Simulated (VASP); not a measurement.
Set up this calculation in VASP 6.6.1, as the native input.

```yaml
Task: relaxation of cell and atoms
Functional: revPBE
Dispersion: D3
Potentials_or_basis: VASP PAW PBE potentials, release 64 (Sr_sv, As, Cu)
Cutoff: 600 eV
k_mesh: 7 × 7 × 7
Occupations: fermi-dirac, width 0.05 eV
Spin: no spin polarisation
Further_INCAR_settings: ALGO = Normal; EDIFF = 1e-06; IBRION = 2; EDIFFG = -0.01; NSW = 40; ISIF = 3
```

The structure of SrCu2As2 lies in POSCAR:

```
SrCu2As2
1.0
   -2.0927710512      2.0927710512      5.4109301917
    2.0927710512     -2.0927710512      5.4109301917
    2.0927710512      2.0927710512     -5.4109301917
Sr As Cu
1 2 2
Direct
    0.0000000000      0.0000000000      0.0000000000
    0.3702685700      0.3702685700      0.0000000000
    0.6297314300      0.6297314300      0.0000000000
    0.7500000000      0.2500000000      0.5000000000
    0.2500000000      0.7500000000      0.5000000000
```

The cell is a database's computed one.

The input as run:

INCAR

```
SYSTEM = SrCu2As2
PREC = Accurate
ENCUT = 600
EDIFF = 1E-6
ISMEAR = -1
SIGMA = 0.05
LREAL = .False.
LASPH = .True.
NELM = 60
ALGO = Normal
ISIF = 3
LWAVE = .False.
LCHARG = .False.
GGA = RE
IVDW = 11
IBRION = 2
NSW = 40
EDIFFG = -0.01
```

KPOINTS

```
Automatic mesh
0
Gamma
  7 7 7
  0 0 0
```

Potentials or basis: VASP PAW PBE potentials, release 64 (Sr_sv, As, Cu).

The run is started by

```sh
$ cat potpaw_PBE.64/Sr_sv/POTCAR potpaw_PBE.64/As/POTCAR potpaw_PBE.64/Cu/POTCAR > POTCAR
$ mpirun -np 1 vasp_std > vasp.out
```

Results of the run:

| Quantity | Value |
| --- | --- |
| Relaxed volume | 18.78 Å³/atom |
| Relaxed cell | a = 6.192 Å, b = 6.192 Å, c = 6.192 Å, α = 140.84°, β = 140.84°, γ = 56.59° |
| Space group after relaxing (to 0.05 Å) | I4/mmm (No. 139) |
| Energy gained by relaxing | 4.0 meV/atom |
| Ionic steps | 10 |
| Pressure after relaxing | 0.0 GPa |
| Largest force after relaxing | 0.004 eV/Å |
| Band gap on the k mesh | none (metal or under the smearing width) |
| Dispersion energy per atom | -0.546 eV |

Caveat: the PAW data sets were made with another functional, which shifts forces and pressure a little; pairwise dispersion overbinds metals, which lowers pressure and volume.

Run time: 15 min on 1 thread of Intel(R) Xeon(R) 6975P-C (Granite Rapids) (shared host), peak memory 0.47 GiB.
